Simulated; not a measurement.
# NMR crystallography of SrAl₂B₂O₇: given against relaxed positions

Start: a COD entry, taken as it stands.

Space group R32:H (No. 155); a = 4.9036, c = 23.9346 Å, γ = 120.00°.

```csv
site,Wyckoff,site symmetry,x,y,z
Sr,3a,32,0.0000,0.0000,0.0000
Al,6c,3.,0.0000,0.0000,0.5704
B,6c,3.,0.0000,0.0000,0.7353
O6,3b,32,0.0000,0.0000,0.5000
O7,18f,1,0.7229,0.0826,0.5976
```

One atom of each set is listed; the run and its k-mesh use a cell of 12 atoms with edges of 8.47, 8.47, 8.47 Å.

Level of theory: DFT, PBE, plane waves and PAW, scalar-relativistic, 420 eV cutoff, Γ-centred 5×5×5 k-points, Fermi–Dirac smearing 0.02 eV.

The largest force at the start is 2.0 eV/Å. Relaxing the ions at fixed cell moves them by 0.083 Å at most (atom 8, O) and 0.059 Å rms.

```
site  moved (Å)                         first shell before                          first shell after  V_zz before (10²¹ V/m²)  η before
  Sr      0.000                              6 O at 2.58 Å                              6 O at 2.52 Å                    -6.95      0.00
  Al      0.009                         4 O at 1.68–1.73 Å                         4 O at 1.68–1.78 Å                    -2.11      0.00
   B      0.008                              3 O at 1.39 Å                              3 O at 1.38 Å                     2.48      0.00
  O6      0.000                 2 Al at 1.68 Å, angle 180°                 2 Al at 1.68 Å, angle 180°                     4.57      0.00
  O7      0.083  1 B at 1.39 Å, 1 Al at 1.73 Å, angle 138°  1 B at 1.38 Å, 1 Al at 1.78 Å, angle 134°                     7.02      0.72
```

(1) How do the gradients change?

Results:

(1) 

```
site  V_zz after  η after  change of V_zz
  Sr       -6.15     0.00           +0.80
  Al       -3.08     0.00           -0.97
   B        2.56     0.00           +0.08
  O6        4.65     0.00           +0.08
  O7        6.75     0.81           -0.27
```

The largest change of V_zz is on Al, from -2.11 to -3.08. In per cent, |V_zz| changes by -12 on Sr, +46 on Al, +3 on B, -4 to +2 on O (all sites that start above 0.5).

Without spin–orbit coupling (the program notes it for Sr) the gradients can shift by some per cent, and by up to a factor of two, as the program warns.

Time and hardware: of two timed runs behind this (inputs of 12 atoms), the shorter needed 20 s of wall time and the longer 60 s, on one thread of Arm Neoverse V1. Launch command: `dft run input.yaml --threads 1 --pin off --max-ram 2560MiB --backend cpu --events-out ev --progress --plain --runs-dir out`. The hosts were shared, so the times are rough. The program was a development build.
